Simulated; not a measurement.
Input and command of a calculation (plane waves; scalar-relativistic PAW potentials unless the input names others):

```yaml
crystal:
  lattice:
    - [3.8597823604, 0.0, 0.0]
    - [0.0, 3.8597823604, 0.0]
    - [0.0, 0.0, 5.4997241132]
  atoms:
    - { symbol: "Y", position: [0.5, 0.0, 0.7095573137] }
    - { symbol: "Y", position: [0.0, 0.5, 0.2904426863] }
    - { symbol: O, position: [0.0, 0.0, 0.5] }
    - { symbol: O, position: [0.5, 0.5, 0.5] }
    - { symbol: F, position: [0.5, 0.5, 0.0] }
    - { symbol: F, position: [0.0, 0.0, 0.0] }
basis:
  ecutwfc: "120 eV"
kpoints:
  mp_grid: { grid: [6, 6, 4] }
hamiltonian:
  xc: pbesol
scf:
  occupations: { method: gaussian, width: 0.02 }
  max_iter: 80
output:
  forces: true
  eigenvalues: true
  stress: true
```

```bash
dft run input.yaml --threads 1 --pin off --max-ram 2560MiB --backend cpu --events-out ev --progress --plain --runs-dir out
```

Abridged log:
```
Basis set: ecut = 120 eV, 237 PW (Γ), exchange–correlation on 30×30×40 points (8 copies of the dense FFT grid, shifted against one another)
Bands: 30, of which v1, the nominal top of the filled ones, is band 24 counted from 1 (23 counted from 0)
Symmetry: 16 space group operations
k-points: 30 of 144
SCF iter   1: F=—  HF=-10180.373980 eV  |F-HF|=—  |Δ(HF+E_count)|=         —  Δρ=5.76e-1  dr2=1.55e2  ethr=1.77e-3  ⟨swp⟩=5.8  Hψ=3817  notcnv=0
SCF iter   2: F=—  HF=-10125.241718 eV  |F-HF|=—  |Δ(HF+E_count)|=    5.51e1  Δρ=2.02e-1  dr2=3.55e1  ethr=1.77e-3  ⟨swp⟩=4.1  Hψ=2834  notcnv=0  defer=48
SCF iter   3: F=—  HF=-10110.872860 eV  |F-HF|=—  |Δ(HF+E_count)|=    1.44e1  Δρ=4.59e-2  dr2=1.46e0  ethr=1.77e-3  ⟨swp⟩=3.6  Hψ=2354  notcnv=0  defer=30
automatic band count: iteration 3 solves 29 bands in place of 30: the levels show a gap, and the empty bands left out lie too high to hold charge; the band table lists the bands solved (type scf.n_extra_bands for more)
SCF iter   4: F=—  HF=-10110.503471 eV  |F-HF|=—  |Δ(HF+E_count)|=   3.69e-1  Δρ=1.23e-2  dr2=5.18e-2  ethr=1.77e-3  ⟨swp⟩=2.2  Hψ=1723  notcnv=0
automatic band count: iteration 4 solves 28 bands in place of 29: the levels show a gap, and the empty bands left out lie too high to hold charge; the band table lists the bands solved (type scf.n_extra_bands for more)
SCF iter   5: F=—  HF=-10110.486730 eV  |F-HF|=—  |Δ(HF+E_count)|=   1.67e-2  Δρ=1.43e-3  dr2=1.57e-3  ethr=1.08e-4  ⟨swp⟩=2.1  Hψ=1560  notcnv=0
SCF iter   6: F=—  HF=-10110.486838 eV  |F-HF|=—  |Δ(HF+E_count)|=   1.08e-4  Δρ=4.37e-4  dr2=2.11e-4  ethr=3.27e-6  ⟨swp⟩=2.3  Hψ=1245  notcnv=0
SCF iter   7: F=—  HF=-10110.486775 eV  |F-HF|=—  |Δ(HF+E_count)|=   6.33e-5  Δρ=7.77e-5  dr2=6.78e-6  ethr=4.39e-7  ⟨swp⟩=2.0  Hψ=1349  notcnv=0
SCF iter   8: F=—  HF=-10110.486378 eV  |F-HF|=—  |Δ(HF+E_count)|=   3.97e-4  Δρ=5.44e-5  dr2=1.77e-6  ethr=1.41e-8  ⟨swp⟩=2.0  Hψ=1520  notcnv=0
SCF iter   9: F=—  HF=-10110.486378 eV  |F-HF|=—  |Δ(HF+E_count)|=   5.01e-8  Δρ=2.15e-5  dr2=2.70e-7  ethr=3.68e-9  ⟨swp⟩=2.1  Hψ=980  notcnv=0
SCF iter  10: F=-10110.486378 eV  HF=-10110.486378 eV  |F-HF|=1.33e-10  |Δ(HF+E_count)|=   2.79e-8  Δρ=8.91e-7  dr2=6.34e-10  ethr=2.08e-10  ⟨swp⟩=4.2  Hψ=2554  notcnv=0
SCF 1 converged in 10 iterations: F = -10110.486378 eV  dr2 = 6.34e-10
SCF converged after 10 iterations
Free energy (F): -10110.486378 eV
Harris-Foulkes:  -10110.486378 eV  (|F-HF|=1.33e-10)
Internal energy: -10110.486378 eV  (E = F + TS)
E sigma→0 (E₀):  -10110.486378 eV
Fermi energy:    11.237355 eV
--- Forces (eV/Å), atoms counted from 1 ---
  atom   1  Y      0.00000000     0.00000000     2.69842264
  atom   2  Y      0.00000000     0.00000000    -2.69842264
  atom   3  O      0.00000000     0.00000000     0.00000000
  atom   4  O      0.00000000     0.00000000     0.00000000
  atom   5  F      0.00000000     0.00000000     0.00000000
  atom   6  F      0.00000000     0.00000000     0.00000000
--- Stress (GPa, compression-positive) ---
       38.546326       0.000000       0.000000
        0.000000      38.546326       0.000000
        0.000000       0.000000      39.789156
  P = ⅓ Tr σ = 38.9606 GPa (389.606 kbar)
```

Problem. Find the fault.

Solution. The fault is a cutoff far too low (basis.ecutwfc: 420 → "120 eV", the first being the value of the sound run). Setting it back cures it. The log, from which this was withheld above, says: «Warning: basis.ecutwfc = 120 eV is below the records' recommended 420 eV, and the density's cutoff is lower with it unless basis.ecutrho_ratio is high enough to keep the records' density cutoff: compare with a run at a higher cutoff» The run converged all the same, with an energy at zero smearing 35.8 eV/atom above the reference's, pressure 38.96 GPa, largest force 2.698 eV/Å, gap on the mesh 2.80 eV, so convergence alone doesn't show that an input is right. A reference run from the same start on usual settings converged with pressure -5.04 GPa, largest force 0.092 eV/Å, gap on the mesh 4.90 eV.

Time: 0.84 s on 1 thread of Intel(R) Xeon(R) 6975P-C (Granite Rapids), with other jobs on the host, peak memory 0.33 GiB.